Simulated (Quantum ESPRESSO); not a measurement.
A calculation with Quantum ESPRESSO 7.5 of SiTe2 (native input, structure typed inline):

The input pw.in:

```
&CONTROL
  calculation = 'scf'
  prefix = 'pwscf'
  outdir = './tmp'
  pseudo_dir = './pseudo'
  tprnfor = .true.
  tstress = .true.
  disk_io = 'low'
/
&SYSTEM
  ibrav = 0
  celldm(1) = 8
  nat = 3
  ntyp = 2
  ecutwfc = 45
  ecutrho = 360
  nbnd = 14
  occupations = 'smearing'
  smearing = 'fd'
  degauss = 0.00367493
/
&ELECTRONS
  conv_thr = 6d-10
  electron_maxstep = 120
  mixing_beta = 0.5
/
ATOMIC_SPECIES
Te   127.6000 te_pbesol_v1.uspp.F.UPF
Si    28.0850 si_pbesol_v1.uspp.F.UPF
CELL_PARAMETERS alat
  0.8977310185502   0.0000000000000   0.0000000000000
 -0.4488655092633   0.7774578678198   0.0000000000000
  0.0000000000000   0.0000000000000   1.6721918135704
ATOMIC_POSITIONS crystal
Te     0.6666666667    0.3333333333    0.2265916000
Te     0.3333333333    0.6666666667    0.7734084000
Si     0.0000000000    0.0000000000    0.0000000000
K_POINTS automatic
8 8 4 0 0 0
```

File pp_density.in:

```
&INPUTPP
  prefix = 'pwscf'
  outdir = './tmp'
  filplot = 'density.dat'
  plot_num = 0
/
&PLOT
  nfile = 1
  filepp(1) = 'density.dat'
  iflag = 3
  output_format = 6
  fileout = 'density.cube'
/
```

File pp_potential.in:

```
&INPUTPP
  prefix = 'pwscf'
  outdir = './tmp'
  filplot = 'potential.dat'
  plot_num = 11
/
&PLOT
  nfile = 1
  filepp(1) = 'potential.dat'
  iflag = 3
  output_format = 6
  fileout = 'potential.cube'
/
```

Potentials or basis: GBRV 1.5 PBEsol.

Launch:

```console
$ OMP_NUM_THREADS=1 mpirun -n 2 pw.x -nk 2 -in pw.in > pw.out
$ OMP_NUM_THREADS=1 mpirun -n 1 pp.x -in pp_density.in > pp_density.out
$ OMP_NUM_THREADS=1 mpirun -n 1 pp.x -in pp_potential.in > pp_potential.out
```

The cell comes from a database or a generator and needn't be the stable form of this composition.

Task: Write the same calculation in another form: ASE script, structure typed inline.

Result: As run:

run.py

```python
import numpy as np
from ase.calculators.espresso import Espresso, EspressoProfile
from ase import Atoms

atoms = Atoms(['Te', 'Te', 'Si'],
              cell=[[3.8004703723, 0.0, 0.0], [-1.9002351861, 3.2913038887, 0.0], [0.0, 0.0, 7.0790864]],
              scaled_positions=[[0.6666666667, 0.3333333333, 0.2265916], [0.3333333333, 0.6666666667, 0.7734084], [0.0, 0.0, 0.0]],
              pbc=True)

input_data = {
    'control': {'calculation': 'scf', 'prefix': 'pwscf', 'outdir': './tmp', 'tprnfor': True, 'tstress': True, 'disk_io': 'nowf'},
    'system': {'ecutwfc': 45.0, 'ecutrho': 360.0, 'nbnd': 14, 'occupations': 'smearing', 'smearing': 'fd', 'degauss': 0.00367493},
    'electrons': {'conv_thr': 6e-10, 'electron_maxstep': 120, 'mixing_beta': 0.5},
}
pseudopotentials = {'Si': 'si_pbesol_v1.uspp.F.UPF', 'Te': 'te_pbesol_v1.uspp.F.UPF'}
profile = EspressoProfile(command='mpirun -n 2 pw.x -nk 2', pseudo_dir='pseudo')
dft = Espresso(profile=profile, input_data=input_data, pseudopotentials=pseudopotentials, kpts=(8, 8, 4), koffset=(0, 0, 0))
atoms.calc = dft

print(f'energy {atoms.get_potential_energy():.8f} eV')
print('forces (eV/A)')
print(np.round(atoms.get_forces(), 6))
print('stress (eV/A^3, Voigt)')
print(np.round(atoms.get_stress(), 8))
print(f'Fermi level {dft.get_fermi_level():.4f} eV')
```

Potentials or basis: GBRV 1.5 PBEsol.

Command:

```console
$ OMP_NUM_THREADS=1 python run.py
```

Both were run:

|  | native input, structure typed inline | ASE script, structure typed inline |
| --- | --- | --- |
| Pressure | -1.4 GPa | -1.4 GPa |
| Largest force | 0.109 eV/Å | 0.109 eV/Å |
| Band gap on the k mesh | none (metal or under the smearing width) | none (metal or under the smearing width) |

Keys that steer only the numerical path or the files written may differ.

Caveat: this functional lacks dispersion, which binds the layers, so the pressure and a relaxed spacing across them are unreliable.

Run times: of two timed runs behind this (PBEsol single point; inputs of 3 atoms), the shorter needed 16 s of wall time and the longer 18 s, on 2 MPI ranks of Arm Neoverse V2. The hosts were shared with other jobs.
